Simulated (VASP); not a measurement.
Write the native input for VASP 6.6.1 that does the following.

```yaml
Task: single point
Functional: RPBE
Dispersion: D3(BJ)
Potentials_or_basis: VASP PAW PBE potentials, release 64 (Cs_sv, H)
Cutoff: 520 eV
k_mesh: 5 × 5 × 5
Occupations: fermi-dirac, width 0.025 eV
Spin: collinear spin, typed start
Starting_moments: "[1.0, 0.0] μB"
Fixed_moment: 1 μB
Dipole_correction: no
Further_INCAR_settings: ALGO = Normal; EDIFF = 1e-07; NBANDS = 16
```

The structure of CsH lies in POSCAR:

```
CsH
1.0
    3.7939550000     -0.0377080000     -0.0255130000
   -0.0377080000      3.8795390000      0.0345950000
   -0.0255130000      0.0345950000      3.7833060000
Cs H
1 1
Direct
    0.0000000000      0.0000000000      0.0000000000
    0.5000000000      0.5000000000      0.5000000000
```

The cell comes from a database or a generator and needn't be the stable form of this composition.

The cell isn't the ideal one: cell strained at random at fixed volume.

These files were run (other wordings do the same):

INCAR

```
SYSTEM = CsH
ALGO = Normal
EDIFF = 1E-7
ENCUT = 520
GGA = RP
ISIF = 2
ISMEAR = -1
ISPIN = 2
IVDW = 12
LASPH = .TRUE.
LCHARG = .FALSE.
LORBIT = 11
LREAL = .FALSE.
LWAVE = .FALSE.
MAGMOM = 1 0
NBANDS = 16
NELM = 150
NUPDOWN = 1.0
PREC = Accurate
SIGMA = 0.025
```

KPOINTS

```
k-points
0
G
  5 5 5
  0 0 0
```

Potentials or basis: VASP PAW PBE potentials, release 64 (Cs_sv, H).

Launch:

```console
$ cat potpaw_PBE.64/Cs_sv/POTCAR potpaw_PBE.64/H/POTCAR > POTCAR
$ mpirun -np 1 vasp_std > vasp.out
```

It gave:

* Pressure: -4.7 GPa
* Net moment: 1.00 μB per cell
* Site moments: Cs +0.11; H +0.17 μB
* Valence electrons inside the program's atomic spheres: Cs 6.61; H 0.43
* Dispersion energy per atom: -0.924 eV

Caveat: the PAW data sets were made with another functional, which shifts forces and pressure a little; the total moment is fixed, so each spin has its own Fermi level.

Wall time 72 s on 1 thread of Intel(R) Xeon(R) Platinum 8488C (Sapphire Rapids), on a shared host, peak memory 0.23 GiB.
